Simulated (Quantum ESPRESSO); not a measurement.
# SrNbO3: equation of state with LDA

Crystal: SrNbO3.

```
Nb Sr O
1.0
     4.06969    0.00000    0.00000
     0.00000    4.06969    0.00000
     0.00000    0.00000    4.06969
Nb Sr O
1 1 3
Direct
  0.00000 0.00000 0.00000
  0.50000 0.50000 0.50000
  0.50000 0.00000 0.00000
  0.00000 0.00000 0.50000
  0.00000 0.50000 0.00000
```

The cell comes from a database or a generator and needn't be the stable form of this composition.

```yaml
Program: Quantum ESPRESSO 7.5
Task: equation of state
Functional: LDA
Potentials_or_basis: GBRV 1.5 LDA
Cutoff: 612 eV
Density_cutoff: 4898 eV
k_mesh: 7 × 7 × 7
Occupations: fermi-dirac, width 0.05 eV
Spin: no spin polarisation
```

```
Equilibrium volume : 12.68 Å³/atom (rough: see the caveat)
Bulk modulus       : 204 GPa (rough)
```

Energy against volume, from the lowest point:
| volume (Å³/atom) | energy (meV/atom) |
| --- | --- |
| 12.672 | 0.00 |
| 12.942 | 3.37 |
| 13.211 | 13.21 |
| 13.481 | 28.88 |
| 13.750 | 49.69 |
| 14.020 | 75.10 |
| 14.290 | 104.57 |

All runs of the series together: 2.8 min on 2 threads of Intel(R) Xeon(R) Platinum 8259CL CPU @ 2.50GHz (Skylake/Cascade Lake), on a shared host.

Caveat: the minimum lies near or beyond the end of the volumes run.
